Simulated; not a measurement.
# ScCuO2, a database entry at a rescaled volume

```
Cu Sc O
1.0
     3.19502    0.00000    0.00000
    -1.59751    2.76697    0.00000
     0.00000    0.00000   11.33352
Cu Sc O
2 2 4
Direct
  0.33330 0.66670 0.25000
  0.66660 0.33330 0.75000
  0.00000 0.00000 0.00000
  0.00000 0.00000 0.50000
  0.33330 0.66670 0.08941
  0.66660 0.33330 0.58941
  0.33330 0.66670 0.41059
  0.66670 0.33340 0.91059
```

Method: r2SCAN, with U_eff = 3.95 eV on Cu d (all-electron-ortho-atomic projectors), no spin polarisation; PAW, plane waves to 500 eV, 9×9×3 Γ-centred mesh, fermi-dirac occupations (width 0.1 eV), atoms fixed.

Problem. Is there a gap, and of what kind?

Solution. The gap is 3.24 eV, indirect (the least direct gap found is 3.28 eV).

Problem. Where is the largest force?

Solution. The largest is on O5 (and as large on other atoms): 0.18 eV/Å, components (0.00, 0.00, -0.18). It makes 180° with the line to a nearest neighbour, Cu1 at 1.82 Å, pointing away from it.

Problem. How is the charge shared?

Solution. Bader charges in e: Sc +2.09, Cu +0.57, O -1.33. In the mean Sc gives up most and O takes most.

Problem. What is the character of the valence top and the conduction bottom?

Solution. Within 0.7 eV of the edges, the states project mainly on Cu d (62 %), O p (21 %) and Cu s (14 %) below the gap and on Sc d (48 %) and Cu s (18 %) above it.

Problem. What does the stress say?

Solution. The pressure is 3.2 GPa (compression positive), so with the atoms held at these fractions the cell would first expand. The principal stresses 2.1, 2.1, 5.5 GPa differ, so its shape would change too.

Problem. Describe some of the short contacts.

Solution. Cu–O at 1.82 Å: least valence density 0.86 e/Å³ and ELF 0.22 there. Sc–O at 2.10 Å: least valence density 0.49 e/Å³ and ELF 0.15 there. These are pseudo-fields; inside the PAW spheres they differ from the all-electron ones.

Origin: a database entry at a rescaled volume.

Run time: the run behind this (8 atoms in its input) took 63 s on one thread (processor not recorded). The program was a development build.
